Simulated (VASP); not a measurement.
A calculation with VASP 6.6.1 of DySb (native input, structure from a POSCAR):

File INCAR:

```
SYSTEM = DySb
  PREC = Accurate
  ENCUT = 600
  EDIFF = 1E-6
  ISMEAR = 0
  SIGMA = 0.05
  LREAL = .FALSE.
  LASPH = .TRUE.
  NELM = 100
  ALGO = Normal
  ISIF = 2
  LWAVE = .FALSE.
  LCHARG = .FALSE.
  ISPIN = 2
  MAGMOM = 5 0
  LORBIT = 11
  LMAXMIX = 6
  GGA = PE
  NBANDS = 18
```

File KPOINTS:

```
regular mesh
0
G
  8 8 8
  0 0 0
```

File POSCAR:

```
DySb
4.3508
    0.000000000000      0.707111335846      0.707111335846
    0.707111335846      0.000000000000      0.707111335846
    0.707111335846      0.707111335846      0.000000000000
Dy Sb
1 1
Direct
    0.0000000000      0.0000000000      0.0000000000
    0.5000000000      0.5000000000      0.5000000000
```

Potentials or basis: VASP PAW PBE potentials, release 64 (Dy_3, Sb), 4f in core.

Launch:

```bash
$ cat potpaw_PBE.64/Dy_3/POTCAR potpaw_PBE.64/Sb/POTCAR > POTCAR
$ mpirun -np 1 vasp_std > vasp.out
```

Q: Write the same calculation in another form: ASE script, structure typed inline.

A: As run:

Contents of run.py:

```python
from ase import Atoms
from ase.calculators.vasp import Vasp
from ase.dft.bandgap import bandgap

atoms = Atoms(
    ['Dy', 'Sb'],
    cell=[[0.0, 3.0765, 3.0765], [3.0765, 0.0, 3.0765], [3.0765, 3.0765, 0.0]],
    scaled_positions=[[0.0, 0.0, 0.0], [0.5, 0.5, 0.5]],
    pbc=True,
)
atoms.set_initial_magnetic_moments([5.0, 0.0])
calc = Vasp(
    directory='calc',
    xc='pbe',
    pp='PBE',
    setups={'base': 'minimal', 'Dy': '_3'},
    prec='Accurate',
    encut=600,
    ediff=1e-07,
    ismear=0,
    sigma=0.05,
    lreal=False,
    lasph=True,
    nelm=100,
    algo='Fast',
    isif=2,
    lwave=False,
    lcharg=True,
    ispin=2,
    lorbit=11,
    lmaxmix=6,
    lelf=True,
    lvhar=True,
    kpts=[8, 8, 8],
    gamma=True,
)
atoms.calc = calc

print('energy (eV):', atoms.get_potential_energy())
print('free energy (eV):', atoms.get_potential_energy(force_consistent=True))
print('forces (eV/A):')
print(atoms.get_forces())
print('stress (eV/A^3, Voigt):', atoms.get_stress())
print('Fermi level (eV):', calc.get_fermi_level())
print('moment (muB):', atoms.get_magnetic_moment())
print('site moments (muB):', atoms.get_magnetic_moments())
gap, top, bottom = bandgap(calc)
print('band gap (eV):', gap, 'from (spin, k, band)', top, 'to', bottom)
```

Potentials or basis: VASP PAW PBE potentials, release 64 (Dy_3, Sb), 4f in core.

The run is started by

```sh
$ python run.py
```

Both were run:

|  | native input, structure from a POSCAR | ASE script, structure typed inline |
| --- | --- | --- |
| Pressure | 1.4 GPa | 1.4 GPa |
| Band gap on the k mesh | none (metal or under the smearing width) | none (metal or under the smearing width) |
| Net moment | 0.00 μB per cell | 0.00 μB per cell |
| Valence electrons inside the program's atomic spheres | Dy 7.91; Sb 2.58 | Dy 7.91; Sb 2.58 |

Keys that steer only the numerical path or the files written may differ.

Caveat: the magnetic or orbital state may not be the lowest; spin-orbit coupling is left out, which moves the levels of the heavy elements; the 4f electrons are frozen in the core as for a trivalent ion, so they carry no moment and show no levels.

Cost: of two timed runs behind this (PBE single point; inputs of 2 atoms), the shorter needed 28 s of wall time and the longer 33 s, on one MPI rank of Intel Xeon 6975P-C (Granite Rapids). The hosts were shared, so the times are rough.
